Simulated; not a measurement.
The system is ScCu2.

```
Cu Sc
1.0
    -1.63793    1.63793    4.16291
     1.63793   -1.63793    4.16291
     1.63793    1.63793   -4.16291
Cu Sc
2 1
Direct
  0.32616 0.32616 0.00000
  0.67384 0.67384 0.00000
  0.00000 0.00000 0.00000
```

The cell comes from a database or a generator and needn't be the stable form of this composition.

* Program: an electronic-structure code
* Task: single point
* Functional: PBE
* Potentials or basis: built-in PAW
* Cutoff: 420 eV (not typed: the program's choice for these potentials)
* k mesh: 11 × 11 × 11
* Occupations: fermi-dirac, width 0.05 eV
* Spin: no spin polarisation

On this cell: pressure 2.6 GPa; largest force 0.020 eV/Å; band gap on the k mesh none (metal or under the smearing width).

The same run follows on a disturbed copy (atoms moved at random, drawn with an rms of 0.05 Å):

```xyz
3
Lattice="-1.6379 1.6379 4.1629 1.6379 -1.6379 4.1629 1.6379 1.6379 -4.1629" Properties=species:S:1:pos:R:3 pbc="T T T"
Cu   -0.0014   -0.0067    2.7445
Cu   -0.0106   -0.0003    5.6523
Sc   -0.0289   -0.0079   -0.0111
```

Q: What changes?

A: The energy (extrapolated to zero smearing) moves by +3.9 meV/atom; pressure 2.8 GPa; largest force 0.419 eV/Å; band gap on the k mesh none (metal or under the smearing width).

Forces on the atoms (eV/Å):
```
Cu  -0.104  0.006 -0.133
Cu  -0.037 -0.031 -0.261
Sc   0.141  0.025  0.393
```

Stress tensor (GPa, compression positive):
```
 2.65  0.00  0.10
 0.00  2.67 -0.05
 0.10 -0.05  2.93
```

Time and hardware: of two timed runs behind this (PBE single point; inputs of 3 atoms), the shorter needed 4.8 s of wall time and the longer 29 s, on 2 threads of Arm Neoverse V2. Launch command: `dft run input.yaml --threads 2 --pin off --max-ram 5120MiB --backend cpu --events-out ev --progress --plain --runs-dir out`. The hosts were shared, so the times are rough. The program was a development build.
